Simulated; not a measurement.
Two states of FeBiO3

```
Fe O Bi
1.0
     3.97735    0.00000    0.00000
     0.05553    7.95450    0.00000
     0.02777    0.02758    3.97716
Fe O Bi
2 6 2
Direct
  0.50000 0.25000 0.50000
  0.50000 0.75000 0.50000
  0.00000 0.25000 0.50000
  0.00000 0.75000 0.50000
  0.50000 0.00000 0.50000
  0.50000 0.50000 0.50000
  0.50000 0.25000 0.00000
  0.50000 0.75000 0.00000
  0.00000 0.00000 0.00000
  0.00000 0.50000 0.00000
```

Level: PBE; 420 eV; 5×3×5 Γ-centred mesh; tetrahedron occupations; fixed geometry.

State A: Fe1 up, Fe2 down (collinear spin). State B: Fe1 up, Fe2 up (collinear spin).

Task: Which state is lower, and how do they differ?

Result: State B is lower by 10.4 meV an atom at zero smearing.

```
state  free energy (meV/atom)  largest moment in a small sphere (μB)  net moment (μB/cell)  gap on mesh (eV)  pressure (GPa)  largest force (eV/Å)
    A                    10.4                                   3.19                  0.00             metal            -8.9                  0.00
    B                     0.0                                   2.93                  6.99             metal           -11.2                  0.00
```

Origin: a database entry at a rescaled volume. Caveats: empty levels are not fully converged; semilocal functionals often miss the gap of such magnets; the k mesh is coarse if the cell is a metal; atoms or cell far from equilibrium; forces and stress under tetrahedra may miss the slope of the energy.

Of two timed runs behind this (inputs of 10 atoms), the shorter needed 85 s of wall time and the longer 91 s, on 2 threads (processor not recorded). Launch command: `dft run input.yaml --threads 2 --pin off --max-ram 5120MiB --backend cpu --events-out ev --progress --plain --runs-dir out`. The program was a development build.
